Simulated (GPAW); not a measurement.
Runs of GPAW 26.7.0 on Sc. Symmetry: P6_3/mmc, No. 194, hexagonal system. Conventional cell: a = 3.309 Å, b = 3.309 Å, c = 5.273 Å, α = 90.00°, β = 90.00°, γ = 120.00°. Sc (site symmetry -6m2) is surrounded by 12 Sc at 3.26 to 3.31 Å. 

| task | level | potentials or basis | cell | cutoff (eV) | maxiter | optimizer | fmax | max steps | target pressure | other keys | gap on the mesh (eV) | pressure (GPa) | relaxed volume (Å³/atom) |
| --- | --- | --- | --- | --- | --- | --- | --- | --- | --- | --- | --- | --- | --- |
| relaxation of cell and atoms | TASK | GPAW PAW data sets (gpaw-data 1.2.1), pw | relaxed to -1 GPa | 600 | 150 | BFGS | 0.05 eV/Å | 100 | -1 GPa | - | none | -1.0 | - |
| single point | PBE | GPAW PAW data sets (gpaw-data 1.2.1), pw | as given | 500 | 75 | - | - | - | - | several, not listed | none | -1.0 | - |
| relaxation of cell and atoms | PBE | GPAW PAW data sets (gpaw-data 1.2.1), pw | relaxed | 600 | 150 | LBFGS | 0.05 eV/Å | 40 | - | - | none | 0.1 | (a) |
| relaxation of cell and atoms | OLYP | PAW data sets generated in the run's folder for this functional, pw | relaxed | 600 | 150 | BFGS | 0.02 eV/Å | 60 | - | - | none | 0.0 | 25.07 |

Alike in all rows: no spin polarisation; k mesh 7 × 7 × 4; smearing fermi-dirac 0.05 eV.

Task: Estimate the missing entries.

Result: (a) 24.51.

Caveats: the real-space grid changes only in steps as the cell moves (some runs); the PAW data sets were made with another functional, which shifts forces and pressure a little (some runs); the cutoff is short for stress and forces, so pressures can be off by a GPa or more (some runs).

A gap of «none» marks a metal or a gap under the smearing width.

Wall times with 2 atoms in the input: PBE single point, 16 s; PBE cell relaxation, 86 s; OLYP cell relaxation, 2.9 min; TASK cell relaxation, 4.7 min. They ran on one thread of Arm Neoverse V2. Each time covers all that its run computed. The hosts were shared, so the times are rough.
